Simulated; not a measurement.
Si:

```xyz
2
Lattice="-2.3714 2.3714 1.3293 2.3714 -2.3714 1.3293 2.3714 2.3714 -1.3293" Properties=species:S:1:pos:R:3 pbc="T T T"
Si    0.0000    0.0000    1.3293
Si    2.3714    0.0000    0.6646
```

This isn't the form of Si at room conditions, which is diamond.

| Property | Result |
| --- | --- |
| Program | unnamed code |
| Task | relaxation of cell and atoms |
| Functional | PBEsol0 |
| Potentials or basis | built-in PAW |
| Cutoff | 420 eV (not typed: the program's choice for these potentials) |
| k mesh | 6 × 6 × 6 |
| Occupations | fermi-dirac, width 0.05 eV |
| Spin | no spin polarisation |

At the start: volume 14.95 Å³/atom.

Q: How do energy, volume and symmetry change on relaxing?

A: It ends after 8 steps and the volume is 14.76 Å³/atom (-1.3 %); space group I4_1/amd (No. 141, to 0.05 Å).

Step by step:
```tsv
step	energy change (eV)	largest force (eV/Å)	volume (Å³)
1	0.0000	0.0000	29.90
2	-0.0461	0.0000	29.53
3	-0.0620	0.0000	29.94
4	-0.0930	0.0000	29.65
5	-0.0998	0.0000	29.19
6	-0.1014	0.0000	29.57
7	-0.1015	0.0000	29.52
8	-0.1016	0.0000	29.52
```

Final structure:
```yaml
crystal:
  lattice:
    - [-2.42139, 2.42139, 1.25871]
    - [2.42139, -2.42139, 1.25871]
    - [2.42139, 2.42139, -1.25871]
  atoms:
    - { symbol: Si, position: [0.50000, 0.50000, 0.00000] }
    - { symbol: Si, position: [0.25000, 0.75000, 0.50000] }
```

Caveat: the k mesh is coarse (spacing up to 0.45 Å⁻¹), so the values aren't converged, least of all with exact exchange; the plane-wave basis is chosen anew once the cell has moved, so the energies of steps on either side of that aren't comparable; the PAW data sets come from PBE, with cores solved anew for the run's functional, which leaves a small shift of forces and pressure.

Run time: the PBEsol0 cell relaxation behind this (2 atoms in its input) took 2.3 min on one NVIDIA H100 GPU, with 2 threads of AMD EPYC 7R13 (Zen 3). The host was shared, so the time is rough. The program was a development build.
